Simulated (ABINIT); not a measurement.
# BP (P6_3mc) in ABINIT: reference runs

Aim: a first look at BP with PBE, on the cell as given and on a disturbed one.

All numbers are computed with ABINIT 10.8.3 (patched build); they aren't measurements. Logs are shortened: lines on timing, memory, paths and dates and some standing lists are left out, and cuts for length are marked. The log counts tension as positive stress, the text compression.

### Step 1. The structure

The structure is hexagonal, space group P6_3mc (No. 186). Conventional cell: a = 3.188 Å, b = 3.188 Å, c = 5.290 Å, α = 90.00°, β = 90.00°, γ = 120.00°. P (site symmetry 3m) has 4 B at 1.96 to 1.98 Å as nearest neighbours. Around B (site symmetry 3m) lie 4 P at 1.96 to 1.98 Å.

Measurements of this composition are mostly on another form, of space group No. 216.

### Step 2. Single point, PBE

The input, run.abi:

```
# Pseudopotentials
pp_dirpath "./"
pseudos "P.GGA_PBE-JTH.xml, B.GGA_PBE-JTH.xml"

# Structure
acell 3*1.0 Angstrom
rprim
     3.1883156361     0.0000000000     0.0000000000
    -1.5941578181     2.7611623362     0.0000000000
     0.0000000000     0.0000000000     5.2900735300
ntypat 2
znucl 15 5
natom 4
typat 1 1 2 2
xcart
    -0.0000000004     3.4785604009     3.7447242141
     3.0125216758     1.7392802002     8.7431192895
    -0.0000000004     3.4785604009     0.0040720925
     3.0125216758     1.7392802002     5.0024671679

# Plane-wave basis
ecut 20.0
pawecutdg 40.0

# k points
kptopt 1
ngkpt 10 10 5
nshiftk 1
shiftk 0.0 0.0 0.0

# Exchange and correlation
ixc 11

# Bands and occupations
nband 12
occopt 3
tsmear 0.00183747

# SCF cycle
nstep 100
tolvrs 1.0e-9

# Output
iomode 3
prtwf 0
prtden 0
prteig 0
prtebands 0
enunit 1
```

Potentials or basis: JTH PAW PBE v2.0.

Started as:

```console
abinit run.abi > log 2>&1
```

run.abo:

```text
.Version 10.8.3 of ABINIT
 Symmetries : space group P6_3 m c (#186); Bravais hP (primitive hexag.)
================================================================================
 Values of the parameters that define the memory need of the present run
     intxc =       0    ionmov =       0      iscf =      17    lmnmax =       8
     lnmax =       4     mgfft =      45  mpssoang =       2    mqgrid =    3001
     natom =       4  nloc_mem =       2    nspden =       1   nspinor =       1
    nsppol =       1      nsym =      12    n1xccc =       1    ntypat =       2
    occopt =       3   xclevel =       2
       mpw =        1370          nfft =       32805          nkpt =          42
 PAW method is used; the additional fine FFT grid is defined by:
   mgfftf=        60    nfftf =     77760
================================================================================
================================================================================

--------------------------------------------------------------------------------
------------- Echo of variables that govern the present computation ------------
--------------------------------------------------------------------------------
 -outvars: echo values of preprocessed input variables --------
            acell      1.8897261259E+00  1.8897261259E+00  1.8897261259E+00 Bohr
              amu      3.09737620E+01  1.08110000E+01
             ecut      2.00000000E+01 Hartree
           enunit           1
              ixc          11
         kptrlatt       10    0    0      0   10    0      0    0    5
          kptrlen      4.99839508E+01
            natom           4
            nband          12
            ngfft          27      27      45
          ngfftdg          36      36      60
             nkpt          42
            nstep         100
             nsym          12
           ntypat           2
           occopt           3
        pawecutdg      4.00000000E+01 Hartree
         pawxcdev           0
           prtden           0
        prtebands           0
           prteig           0
            prtwf           0
            rprim      3.1883156361E+00  0.0000000000E+00  0.0000000000E+00
                      -1.5941578181E+00  2.7611623362E+00  0.0000000000E+00
                       0.0000000000E+00  0.0000000000E+00  5.2900735300E+00
          spgroup         186
           tolvrs      1.00000000E-09
           tsmear      1.83747000E-03 Hartree
            typat      1  1  2  2
           useylm           1
           xangst     -5.8757827265E-10  1.8407748899E+00  1.9816227121E+00
                       1.5941578175E+00  9.2038744448E-01  4.6266594771E+00
                      -5.8757827265E-10  1.8407748899E+00  2.1548567473E-03
                       1.5941578175E+00  9.2038744448E-01  2.6471916217E+00
            xcart     -1.1103620128E-09  3.4785604013E+00  3.7447242107E+00
                       3.0125216765E+00  1.7392801998E+00  8.7431192895E+00
                      -1.1103620128E-09  3.4785604013E+00  4.0720890929E-03
                       3.0125216765E+00  1.7392801998E+00  5.0024671679E+00
             xred      3.3333333299E-01  6.6666666633E-01  3.7459265941E-01
                       6.6666666633E-01  3.3333333300E-01  8.7459265941E-01
                       3.3333333299E-01  6.6666666633E-01  4.0733965890E-04
                       6.6666666633E-01  3.3333333300E-01  5.0040733966E-01
            znucl       15.00000    5.00000

================================================================================

 chkinp: Checking input parameters for consistency.

================================================================================
== DATASET  1 ==================================================================

--- !DatasetInfo
iteration_state: {dtset: 1, }
dimensions: {natom: 4, nkpt: 42, mband: 12, nsppol: 1, nspinor: 1, nspden: 1, mpw: 1370, }
cutoff_energies: {ecut:  20.0, pawecutdg:  40.0, }
electrons: {nelect:   1.60000000E+01, charge:   0.00000000E+00, occopt:   3.00000000E+00, tsmear:   1.83747000E-03, }
meta: {optdriver: 0, ionmov: 0, optcell: 0, iscf: 17, paral_kgb: 0, }
...

 Exchange-correlation functional for the present dataset will be:
  GGA: Perdew-Burke-Ernzerhof functional - ixc=11
  J.P.Perdew, K.Burke, M.Ernzerhof, PRL 77, 3865 (1996)

 Real(R)+Recip(G) space primitive vectors, cartesian coordinates (Bohr,Bohr^-1):
 R(1)=  6.0250434  0.0000000  0.0000000  G(1)=  0.1659739  0.0958251  0.0000000
 R(2)= -3.0125217  5.2178406  0.0000000  G(2)=  0.0000000  0.1916502  0.0000000
 R(3)=  0.0000000  0.0000000  9.9967902  G(3)=  0.0000000  0.0000000  0.1000321
 Unit cell volume ucvol=  3.1427625E+02 bohr^3
 Angles (23,13,12)=  9.00000000E+01  9.00000000E+01  1.20000000E+02 degrees

 Coarse grid specifications (used for wave-functions):

 getcut: wavevector=  0.0000  0.0000  0.0000  ngfft=  27  27  45
         ecut(hartree)=     20.000   => boxcut(ratio)=   2.14566

[... 73 lines left out ...]
- [  3.3333E-01,   6.6667E-01,   4.0734E-04,  B]
- [  6.6667E-01,   3.3333E-01,   5.0041E-01,  B]
cartesian_forces: # hartree/bohr
- [ -1.56418099E-28,  -1.41912621E-28,  -1.34637873E-04, ]
- [  2.01108984E-28,   6.45057368E-29,  -1.34637873E-04, ]
- [ -1.56418099E-28,  -3.87034421E-29,   1.34637873E-04, ]
- [  1.11727214E-28,   1.16110326E-28,   1.34637873E-04, ]
force_length_stats: {min:   1.34637873E-04, max:   1.34637873E-04, mean:   1.34637873E-04, }
...

 Integrated electronic density in atomic spheres:
 ------------------------------------------------
 Atom  Sphere_radius  Integrated_density
    1        1.60765          1.60453787
    2        1.60765          1.60453787
    3        1.70617          1.86304605
    4        1.70617          1.86304605

================================================================================

 ----iterations are completed or convergence reached----

 Mean square residual over all n,k,spin=   51.707E-08; max=  12.604E-05
 reduced coordinates (array xred) for    4 atoms
       0.333333332992      0.666666666332      0.374592659409
       0.666666666326      0.333333332999      0.874592659409
       0.333333332992      0.666666666332      0.000407339659
       0.666666666326      0.333333332999      0.500407339659
 rms dE/dt=  7.7715E-04; max dE/dt=  1.3637E-03; dE/dt below (all hartree)
    1       0.000000000000      0.000000000000      0.001363684416
    2      -0.000000000000      0.000000000000      0.001363684416
    3       0.000000000000     -0.000000000000     -0.001328208706
    4      -0.000000000000     -0.000000000000     -0.001328208706

 cartesian coordinates (angstrom) at end:
    1     -0.00000000058758     1.84077488987666     1.98162271207105
    2      1.59415781747909     0.92038744447666     4.62665947707105
    3     -0.00000000058758     1.84077488987666     0.00215485674727
    4      1.59415781747909     0.92038744447666     2.64719162174727

 cartesian forces (hartree/bohr) at end:
    1     -0.00000000000000    -0.00000000000000    -0.00013463787273
    2      0.00000000000000     0.00000000000000    -0.00013463787273
    3     -0.00000000000000    -0.00000000000000     0.00013463787273
    4      0.00000000000000     0.00000000000000     0.00013463787273
 frms,max,avg= 7.7733212E-05 1.3463787E-04   0.000E+00  0.000E+00 -1.774E-06 h/b

 cartesian forces (eV/Angstrom) at end:
    1     -0.00000000000000    -0.00000000000000    -0.00692335778111
    2      0.00000000000000     0.00000000000000    -0.00692335778111
    3     -0.00000000000000    -0.00000000000000     0.00692335778111
    4      0.00000000000000     0.00000000000000     0.00692335778111
 frms,max,avg= 3.9972025E-03 6.9233578E-03   0.000E+00  0.000E+00 -9.124E-05 e/A
 length scales=  1.889726125908  1.889726125908  1.889726125908 bohr
              =  1.000000000000  1.000000000000  1.000000000000 angstroms
 Fermi (or HOMO) energy (eV) =   9.34837   Average Vxc (eV)= -10.93326
 Eigenvalues (   eV  ) for nkpt=  42  k points:
 kpt#   1, nband= 12, wtk=  0.00200, kpt=  0.0000  0.0000  0.0000 (reduced coord)
  -7.01687   -3.77740   -0.58337    6.67809    6.67809    8.36063    8.80040    8.80040
  11.54228   11.54228   11.99506   12.01051
 prteigrs : prtvol=0 or 1, do not print more k-points.

--- !EnergyTerms
iteration_state     : {dtset: 1, }
comment             : Components of total free energy in Hartree
kinetic             :  8.75371549915300E+00
hartree             :  1.28064413677874E+00
xc                  : -6.87013754826364E+00
Ewald energy        : -2.09813750349885E+01
psp_core            :  4.72386402654337E-01
local_psp           : -5.90596878273608E+00
PAW spherical_terms :  4.13414495889102E+00
internal            : -1.91165903685111E+01
'-kT*entropy'       : -6.63445864123429E-09
total_energy        : -1.91165903751455E+01
total_energy_eV     : -5.20188924404288E+02
...

--- !EnergyTermsDC
iteration_state     : {dtset: 1, }
comment             : '"Double-counting" decomposition of free energy'
band_energy         :  1.16692367854159E+00
Ewald energy        : -2.09813750349885E+01
psp_core            :  4.72386402654337E-01
xc_dc               : -3.74796004748507E-01
PAW spherical_terms :  6.00276239143223E-01
internal            : -1.91165847193978E+01
'-kT*entropy'       : -6.63445864123429E-09
total_energy_dc     : -1.91165847260323E+01
total_energy_dc_eV  : -5.20188770684086E+02
...

--- !EnergyTermsWithPAWCore
iteration_state     : {dtset: 1, }
comment             : 'Components of total free energy, including PAW core contributions'
Total energy        : -7.33957274537761E+02
Total energy DC     : -7.33957268888648E+02
Total energy (eV)   : -1.99719948854945E+04
Total energy DC (eV): -1.99719947317743E+04
...

 Cartesian components of stress tensor (hartree/bohr^3)
  sigma(1 1)= -5.55278495E-05  sigma(3 2)=  0.00000000E+00
  sigma(2 2)= -5.55278496E-05  sigma(3 1)=  0.00000000E+00
  sigma(3 3)= -4.57347373E-05  sigma(2 1)=  2.62128276E-14

-Cartesian components of stress tensor (GPa)         [Pressure=  1.5376E+00 GPa]
- sigma(1 1)= -1.63368574E+00  sigma(3 2)=  0.00000000E+00
- sigma(2 2)= -1.63368574E+00  sigma(3 1)=  0.00000000E+00
- sigma(3 3)= -1.34556243E+00  sigma(2 1)=  7.71208012E-10

== END DATASET(S) ==============================================================
================================================================================

 -outvars: echo values of variables after computation  --------
            acell      1.8897261259E+00  1.8897261259E+00  1.8897261259E+00 Bohr
           etotal     -1.9116584726E+01
            fcart     -1.5641809902E-28 -1.4191262104E-28 -1.3463787273E-04
                       2.0110898445E-28  6.4505736840E-29 -1.3463787273E-04
                      -1.5641809902E-28 -3.8703442105E-29  1.3463787273E-04
                       1.1172721358E-28  1.1611032631E-28  1.3463787273E-04
            rprim      3.1883156361E+00  0.0000000000E+00  0.0000000000E+00
                      -1.5941578181E+00  2.7611623362E+00  0.0000000000E+00
                       0.0000000000E+00  0.0000000000E+00  5.2900735300E+00
           strten     -5.5527849510E-05 -5.5527849567E-05 -4.5734737305E-05
                       0.0000000000E+00  0.0000000000E+00  2.6212827552E-14
           xangst     -5.8757827265E-10  1.8407748899E+00  1.9816227121E+00
                       1.5941578175E+00  9.2038744448E-01  4.6266594771E+00
                      -5.8757827265E-10  1.8407748899E+00  2.1548567473E-03
                       1.5941578175E+00  9.2038744448E-01  2.6471916217E+00
             xred      3.3333333299E-01  6.6666666633E-01  3.7459265941E-01
                       6.6666666633E-01  3.3333333300E-01  8.7459265941E-01
                       3.3333333299E-01  6.6666666633E-01  4.0733965890E-04
                       6.6666666633E-01  3.3333333300E-01  5.0040733966E-01
 Calculation completed.
```

Run time: 18 s. Hardware: 1 thread of Arm Neoverse V2, shared host; peak memory 0.11 GiB.

Results:

| Property | Result |
| --- | --- |
| Free energy | -520.1888 eV |
| Pressure | 1.5 GPa |
| Largest force | 0.007 eV/Å |
| Band gap on the k mesh | 1.17 eV, indirect (least direct gap 2.74 eV) |
| Valence electrons inside the program's atomic spheres | P 1.60; B 1.86 |

Forces on the atoms (eV/Å):
```
P    0.000  0.000 -0.007
P    0.000  0.000 -0.007
B    0.000  0.000  0.007
B    0.000  0.000  0.007
```

Levels at points of the mesh, in eV from the valence-band top:
| k point | band 6 | band 7 | band 8 | band 9 | band 10 | band 11 |
| --- | --- | --- | --- | --- | --- | --- |
| (0.00, 0.00, 0.00) | -0.44 | 0.00 | 0.00 | 2.74 | 2.74 | 3.19 |
| (0.50, 0.00, 0.00) | -4.36 | -4.24 | -2.08 | 1.18 | 3.75 | 4.47 |

Caveat: an odd mesh through Γ misses points on the zone boundary, where band edges often lie. As with any semilocal functional, this PBE gap is likely too small.

### Step 3. Single point, PBE (atoms moved at random, drawn with an rms of 0.05 Å)

The input, run.abi:

```
# Pseudopotentials
pp_dirpath "./"
pseudos "P.GGA_PBE-JTH.xml, B.GGA_PBE-JTH.xml"

# Structure
acell 6.0250433511 6.0250433512 9.9967901508
rprim
     1.0000000000     0.0000000000     0.0000000000
    -0.5000000000     0.8660254038     0.0000000000
     0.0000000000     0.0000000000     1.0000000000
ntypat 2
znucl 15 5
natom 4
typat 1 1 2 2
xred
     0.3240240000     0.6627200000     0.3748500000
     0.6634820000     0.3370210000     0.8802590000
     0.3293660000     0.6654970000     0.0073160000
     0.6718920000     0.3344660000     0.5003800000
chkprim 0
chksymtnons 0
tolsym 1.0e-6

# Plane-wave basis
ecut 20.0
pawecutdg 40.0

# k points
kptopt 1
ngkpt 10 10 5
nshiftk 1
shiftk 0.0 0.0 0.0

# Exchange and correlation
ixc 11

# Bands and occupations
nband 12
occopt 3
tsmear 0.00183747

# SCF cycle
nstep 100
tolvrs 1.0e-9

# Output
iomode 3
prtwf 0
prteig 0
prtebands 0
enunit 1
prtden 1
prtvha 1
prtvclmb 1
prtpot 1
```

Potentials or basis: JTH PAW PBE v2.0.

Started as:

```console
abinit run.abi > log 2>&1
```

Run time: 1.7 min. Hardware: 1 thread of Arm Neoverse V2, shared host; peak memory 0.21 GiB.

The run converged. Its results:

```yaml
Free_energy: -520.1574 eV
Pressure: 1.7 GPa
Largest_force: 0.897 eV/Å
Band_gap_on_the_k_mesh: 0.99 eV, indirect (least direct gap 2.46 eV)
Valence_electrons_inside_the_program's_atomic_spheres: P 1.62, 1.61; B 1.87, 1.85
```

Forces in eV/Å, atoms in the order of the input:
```
P    0.713  0.292  0.459
P    0.150 -0.246 -0.357
B   -0.127  0.210 -0.477
B   -0.736 -0.256  0.376
```

Stress tensor (GPa, compression positive):
```
 2.33  0.78 -0.91
 0.78  1.03 -0.08
-0.91 -0.08  1.86
```

Levels at points of the mesh, in eV from the valence-band top:
```tsv
k point	band 5	band 6	band 7	band 8	band 9	band 10	band 11	band 12
(0.00, 0.00, 0.00)	-2.17	-0.64	-0.24	0.00	2.46	2.68	3.04	3.08
(0.50, 0.00, 0.00)	-6.54	-4.49	-4.47	-2.16	1.07	3.67	4.30	4.66
(0.00, 0.50, 0.00)	-6.63	-4.54	-4.34	-2.25	0.99	3.54	4.28	4.53
(0.50, 0.50, 0.00)	-6.61	-4.54	-4.37	-2.24	1.01	3.55	4.30	4.55
```

Caveat: an odd mesh through Γ misses points on the zone boundary, where band edges often lie.
